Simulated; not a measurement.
A crystal relaxed with r2SCAN+rVV10 has space group I4/mmm (No. 139) and a = 3.593 Å, c = 11.015 Å.

| atom | site | x | y | z |
| --- | --- | --- | --- | --- |
| Hg | 4e | 0.0000 | 0.0000 | 0.1148 |
| Xx | 4e | 0.0000 | 0.0000 | 0.3106 |

With r2SCAN the valence top lies at P and the conduction bottom at M, 1.58 eV higher; the smallest vertical gap, at M, is 2.89 eV. With PBE the valence top lies at P and the conduction bottom at M, 1.36 eV higher; the smallest vertical gap, at M, is 2.55 eV. Meshes: r2SCAN 10×10×10, PBE 10×10×10.

Question: Which element is Xx?
A. Cl
B. I
C. F
D. H

Answer: C. Xx is F: HgF (started from an entry of an open crystallographic database). Around Hg lie 1 F at 2.16 Å and 1 Hg at 2.53 Å; around F lie 1 Hg at 2.16 Å.

Spin-unpolarised throughout; all numbers are computed.

Spin-orbit coupling is left out; in compounds of Pb, Bi, Tl or Hg it can lower a gap by up to about 1 eV, split its edges or invert the bands.

Timing: 5 timed runs behind this (inputs of 4 atoms) needed 3.1 to 59 s of wall time each (median 7.3 s), on 2 threads (processor not recorded). For example: PBE band structure, 4.1 s; r2SCAN single point, 7.3 s; r2SCAN+rVV10 relaxation, 59 s. Each time covers all that its run computed. The program was a development build.
